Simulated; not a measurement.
Polymorphs of Sn2Ir

The calculation used DFT PBE, scalar-relativistic, plane waves, PAW. Settings: cutoff 420 eV, Γ-centred meshes no coarser than 0.19 Å⁻¹ for metals and 0.3 Å⁻¹ for insulators (2π included), Gaussian smearing.

These are static lattice energies at zero pressure. The comparison covers the computed candidates alone. For metals, differences of a few meV/atom aren't resolved. Spin–orbit coupling is left out. No run is spin-polarised.

```json
{"#": "1", "started from": "database cell", "space group": "Fm-3m (No. 225)", "atoms": "3", "V (Å³/atom)": "22.2", "ΔE (meV/atom)": "0", "gap on mesh (eV)": "0.00"}
{"#": "2", "started from": "anatase type", "space group": "I4_1/amd (No. 141)", "atoms": "6", "V (Å³/atom)": "28.7", "ΔE (meV/atom)": "227", "gap on mesh (eV)": "0.00"}
{"#": "3", "started from": "cuprite type", "space group": "Pn-3m (No. 224)", "atoms": "6", "V (Å³/atom)": "32.3", "ΔE (meV/atom)": "648", "gap on mesh (eV)": "0.00"}
{"#": "4", "started from": "AlB2 type, changed", "space group": "P6/mmm (No. 191)", "atoms": "3", "V (Å³/atom)": "21.3", "ΔE (meV/atom)": "912", "gap on mesh (eV)": "0.00"}
```

The lowest structure: Space group Fm-3m (No. 225), cubic, a = 6.436 Å. Sn is coordinated by 4 Ir at 2.79 Å and 6 Sn at 3.22 Å; Ir has 8 Sn at 2.79 Å. Its energy against the elements is -0.27 eV/atom. The zero of energy is the lowest elemental structures computed at the same level; no fitted shifts are applied.

```cif
data_structure
_symmetry_space_group_name_H-M 'Fm-3m'
_symmetry_Int_Tables_number 225
_cell_length_a 6.4359
_cell_length_b 6.4359
_cell_length_c 6.4359
_cell_angle_alpha 90.000
_cell_angle_beta 90.000
_cell_angle_gamma 90.000
_cell_volume 266.58
loop_
_atom_site_label
_atom_site_type_symbol
_atom_site_symmetry_multiplicity
_atom_site_Wyckoff_symbol
_atom_site_fract_x
_atom_site_fract_y
_atom_site_fract_z
_atom_site_occupancy
Sn1 Sn 8 c 0.25000 0.75000 0.75000 1
Ir1 Ir 4 a 0.00000 0.00000 0.00000 1
```

The second: Space group I4_1/amd (No. 141), tetragonal, a = 5.068 Å, c = 13.392 Å. Sn has 3 Ir at 2.61–2.74 Å; around Ir lie 6 Sn at 2.61–2.74 Å.

Run times: 9 of the runs behind this took 6.6 s to 2.8 min of wall time each (median 12 s), on 1 to 4 threads of various Arm Neoverse and Intel Xeon processors (where recorded). Launch command of the longest: `dft run input.yaml --threads 1 --pin off --max-ram 2560MiB --backend cpu --events-out ev --progress --plain --runs-dir out`. Some hosts were shared, and the program was a development build.
